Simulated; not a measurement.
## ZnSiAs₂: vacancy migration on the Zn sublattice

Level of theory: DFT PBE, scalar-relativistic, plane waves, PAW. Settings: plane waves to 420 eV, k-mesh 4×4×4 (Γ-centred), Gaussian smearing 0.05 eV. No spin polarisation.

The perfect supercell:

```
Zn Si As
1.0
    -2.83418   -2.83418    5.52267
    -2.83418   -2.83418   -5.52267
     5.66836   -5.66836    0.00000
Zn Si As
4 4 8
Direct
  0.00000 0.00000 0.00000
  0.50000 0.50000 0.50000
  0.50000 0.00000 0.25000
  0.00000 0.50000 0.75000
  0.00000 0.00000 0.50000
  0.50000 0.50000 0.00000
  0.50000 0.00000 0.75000
  0.00000 0.50000 0.25000
  0.88143 0.63143 0.49357
  0.38143 0.13143 0.99357
  0.86857 0.11857 0.74357
  0.36857 0.61857 0.24357
  0.88143 0.13143 0.25643
  0.38143 0.63143 0.75643
  0.36857 0.11857 0.50643
  0.86857 0.61857 0.00643
```

Atom 1 (Zn) is removed, leaving a vacancy of charge -2 (uniform background), and atom 3 jumps 3.96 Å into it. The vacancy and the half-way point are each relaxed at fixed cell, keeping their symmetry. The supercell is small, and one in 4 of its Zn atoms is missing.

How high does the half-way point lie?

Symmetry doesn't hold the atom half-way in this supercell: it slides off along the path as the atoms relax and goes on to the other site, so this start gives no barrier.

Cost: 2 runs of about 49 core-minutes in all, on Arm Neoverse V2 (shared hosts).